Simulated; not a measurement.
**Ba2H6Pt — Ba-135 NMR of the central transition**

Cell: a computed structure from the Materials Project (it need not be an observed phase), taken as it stands.

Space group Cmce (No. 64); a = 14.5929, b = 6.0235, c = 6.0225 Å.

```csv
site,Wyckoff,site symmetry,x,y,z
Ba,8d,2..,0.6415,0.0000,0.0000
H5,8e,.2.,0.7500,0.7505,0.2500
H9,8d,2..,0.8865,0.0000,0.0000
H13,8f,m..,0.0000,0.8035,0.1944
Pt,4a,2/m..,0.0000,0.0000,0.0000
```

One atom of each set is listed; the run and its k-mesh use a cell of 18 atoms with edges of 7.89, 7.89, 6.02 Å.

The numbers come from a DFT calculation (LDA, plane waves and PAW, scalar-relativistic, 420 eV cutoff, Γ-centred 6×6×5 k-points, Fermi–Dirac smearing 0.05 eV).

Ba-135 has I = 3/2 and Q = 153.0 mb (Pyykkö 2018); at 23.5 T its Larmor frequency is ν₀ = 100.1 MHz (from the bare nuclear moment; shielding lowers the observed one by a per cent or two). Only the quadrupole interaction is simulated: positions count from each site's isotropic chemical shift, and J coupling is left out, as are shift anisotropy and dipolar coupling, which fast spinning averages.

(1) What does the Ba-135 spectrum (fast magic-angle spinning) show for each site?

Answers

(1) 

```json
{"site": "Ba", "first shell": "12 H at 2.65–3.04 Å", "C_Q (MHz)": "4.63", "η": "0.11", "P_Q (MHz)": "4.64", "δ_QIS (ppm)": "-53.7", "breadth (kHz)": "11.9"}
```

δ_QIS = −(ν_Q²/30ν₀²)[I(I+1) − 3/4](1 + η²/3) × 10⁶ ppm with ν_Q = 3|C_Q|/[2I(2I−1)]; it falls as 1/B₀² in ppm, and the breadth as 1/B₀ in kHz.

Without spin–orbit coupling (the program notes it for Ba) the gradients can shift by some per cent, and by up to a factor of two, as the program warns.

Run time: the run behind this (18 atoms in its input) took 62 s of wall time on one thread of Arm Neoverse V1. The command was `dft run input.yaml --threads 1 --pin off --max-ram 2560MiB --backend cpu --events-out ev --progress --plain --runs-dir out`. The host was shared with other jobs. The program was a development build.
